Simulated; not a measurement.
input.yaml:

```yaml
crystal:
  lattice:
    - [4.3074623293, 0.0, 0.0]
    - [-2.1537311647, 3.730371803, 0.0]
    - [0.0, 0.0, 8.717681485]
  atoms:
    - { symbol: Eu, position: [0.0, 0.0, 0.5], spin: 7.0 }
    - { symbol: Eu, position: [0.0, 0.0, 0.0], spin: 7.0 }
    - { symbol: Ge, position: [0.6666666667, 0.3333333333, 0.25] }
    - { symbol: Ge, position: [0.3333333333, 0.6666666667, 0.75] }
    - { symbol: Zn, position: [0.6666666667, 0.3333333333, 0.75] }
    - { symbol: Zn, position: [0.3333333333, 0.6666666667, 0.25] }
basis:
  ecutwfc: 420
  ecutrho_ratio: 4
kpoints:
  mp_grid: { grid: [8, 8, 4] }
hamiltonian:
  xc: pbesol
scf:
  occupations: { method: gaussian, width: 0.05 }
output:
  forces: true
  stress: true
  eigenvalues: true
  populations: true
magnetization:
  spin_polarized: true
relax:
  f_tol: 0.01
  max_steps: 60
  cell: { stress_tol: 0.04 }
```

Launched as:
```sh
dft run input.yaml --threads 4 --pin off --max-ram 7168MiB --backend cpu --events-out ev --progress --plain --runs-dir out
```

The chain of runs began from a structure of the Materials Project database, expanded in volume; all values here are this work's own. Such entries can be computed or ordered models and not known phases.

**Question.** What will the run give?

**Answer.** Final volume 21.46 Å³/atom, energy lowered by 24.3 meV/atom, pressure 0.0 GPa, gap on the mesh zero (metallic), site spin moments Eu 6.73 μB (PBEsol, scalar-relativistic).

The output:

```
Eu: projections on atomic orbitals take those of the free atom [Kr 4d10] 4f7 5s2 5p6 5d0 6s2, of charge +0.00 (hamiltonian.pseudopotentials.projection_atoms); the dataset's partial waves leave at most 1.0e-3 of an orbital's norm unspanned inside its sphere
Pseudopotentials: kind: paw
Pseudopotential: Eu, paw, valence charge 17, recommended cutoff 420 eV (normal), Eu.paw
Pseudopotential: Ge, paw, valence charge 14, recommended cutoff 420 eV (normal), Ge.paw
Pseudopotential: Zn, paw, valence charge 12, recommended cutoff 420 eV (normal), Zn.paw
Crystal: 6 atoms, lattice volume = 140.080 Å³
Basis set: ecut = 420 eV, 2711 PW (Γ), exchange–correlation on 60×60×120 points (8 copies of the dense FFT grid, shifted against one another)
Bands: 60, of which v1, the nominal top of the filled ones, is band 43 counted from 1 (42 counted from 0)
Symmetry: 24 space group operations
Space group: P63/mmc (ITA 194), of the structure as read, at distance tolerance 5.2e-5 Å
Magnetic group: BNS 194.263 (UNI 1493), of the structure as read, at distance tolerance 5.2e-5 Å
k-points: 30 of 256
Initial density: superposition of atomic densities (chi_scale 0.1, normalization cell)
Starting moments: Σ|m| = 14 μB on 2 of 6 sites
Initial wavefunctions: pseudopotential atomic-orbital guess
Functional: x = pbesol(κ = 0.804, μ = 0.12346), c = pbesol(β = 0.046)
```

SCF trace (energy estimate counted from the last row; the run made several SCF loops, for ionic steps, more bands or searches for a lower state, numbered loop.iteration):
| iteration | ΔE (eV) | density residual (eV) | M (μB) |
| --- | --- | --- | --- |
| 1.1 | 0.725 | 3.41e0 | 13.940 |
| 1.2 | 0.818 | 1.03e0 | 13.935 |
| 1.3 | 0.550 | 4.64e-1 | 13.972 |
| 1.4 | 0.285 | 9.94e-2 | 14.030 |
| 1.5 | 0.181 | 3.83e-2 | 14.044 |
| 1.6 | 0.153 | 9.29e-3 | 14.049 |
| 1.7 | 0.153 | 1.22e-3 | 14.049 |
| 1.8 | 0.153 | 2.23e-4 | 14.048 |
| 1.9 | 0.153 | 4.22e-5 | 14.048 |
| 1.10 | 0.146 | 7.40e-6 | 14.048 |
| 1.11 | 0.146 | 5.47e-7 | 14.048 |
| 1.12 | 0.146 | 2.66e-7 | 14.048 |
| 1.13 | 0.146 | 1.89e-8 | 14.048 |
| … | … | … | … |
| 6.9 | 0.000 | 3.58e-10 | 14.021 |
| 6.10 | 0.000 | 5.74e-11 | 14.021 |
| 6.11 | 0.000 | 9.12e-13 | 14.021 |
| 6.12 | 0.000 | 3.11e-12 | 14.021 |

```
SCF converged after 12 iterations
Magnetization: 14.0209 μB (50.0105 up, 35.9895 down)
Absolute magnetization: 14.2840 μB (∫|ρ↑−ρ↓|, with the PAW one-centre terms)
Per-site moments (μB) at R_I (Å): [(6.72794, 1.31975), (6.72794, 1.31975), (-0.04121, 1.01666), (-0.04121, 1.01666), (0.01800, 1.01666), (0.01800, 1.01666)]
Free energy (F): -32401.408838 eV
E sigma→0 (E₀):  -32401.406415 eV
Entropy (-TS):   -0.004845 eV (-0.808 meV/atom)
Fermi energy:    11.539030 eV
--- Per-component energies (eV) ---
  E_band       = -85.496421
  E_kinetic    = 1202.939101
  E_local      = -11358.318036  (includes V_loc(G=0)·N_el)
  E_nonlocal   = 2992.980397
  E_hartree    = 4782.972626
  E_xc         = -782.615003
  E_vxc        = -651.305041  (∫ρ·V_xc dr)
  E_paw        = -20095.602854  (= ΣΔE_a)
  E_vpaw       = -1837.737771  (= ΣTr[D̂ρ^β])
  E_aug_tail   = -0.000173  (compensation charges beyond the density's cutoff)
  E_ewald      = -9148.364293
  E_core_change = 4.604245  (= ΣΔE_core)
  E_smearing   = -0.004845  (= −TS)
--- Forces (eV/Å), atoms counted from 1 ---
  atom   1  Eu     0.00000000     0.00000000     0.00000000
  atom   2  Eu     0.00000000     0.00000000     0.00000000
  atom   3  Ge     0.00000000     0.00000000     0.00000000
  atom   4  Ge     0.00000000     0.00000000     0.00000000
  atom   5  Zn     0.00000000     0.00000000     0.00000000
  atom   6  Zn     0.00000000     0.00000000     0.00000000
--- Stress (GPa, compression-positive) ---
       -0.001663       0.000000       0.000000
        0.000000      -0.001663       0.000000
        0.000000       0.000000      -0.017169
  P = ⅓ Tr σ = -0.0068 GPa (-0.068 kbar)
--- Relaxed structure (5 steps of the walk, 5 accepted, 1 SCFs on fresh bases) ---
  F+E_penalty+E_count = -32401.40883786 eV   max|allowed force component| = 3.325e-16 eV/Å   (the final SCF, on the basis selected at the relaxed cell)
  cell:  # Å, volume = 128.7799 Å³
    - [4.26885, 0.00000, 0.00000]
    - [-2.13442, 3.69693, 0.00000]
    - [0.00000, 0.00000, 8.16011]
  atoms:
    - { symbol: Eu, position: [0.00000, 0.0, 0.50000] }
    - { symbol: Eu, position: [0.00000, 0.00000, 0.00000] }
    - { symbol: Ge, position: [0.66667, 0.33333, 0.25000] }
    - { symbol: Ge, position: [0.33333, 0.66667, 0.75000] }
    - { symbol: Zn, position: [0.66667, 0.33333, 0.75000] }
    - { symbol: Zn, position: [0.33333, 0.66667, 0.25000] }
--- Löwdin populations: 6 sites ---
  site symbol       q [e]    m [muB]
     0     Eu     17.2461     7.0780
     1     Eu     17.2461     7.0780
     2     Ge     14.8714    -0.1071
     3     Ge     14.8714    -0.1071
     4     Zn     10.6788     0.0022
     5     Zn     10.6788     0.0022
```

Run time: 85 s on 4 threads of Arm Neoverse V2, with other jobs on the host, peak memory 0.81 GiB.

Without a U the 4f levels of Eu lie too near the Fermi level, so their share of the states there, and what hangs on it, is overstated. Spin–orbit coupling, which matters for such heavy elements, is left out. Site moments are of spin, integrated over atomic spheres. Only parallel moments were tried, so the real magnetic order may be another.
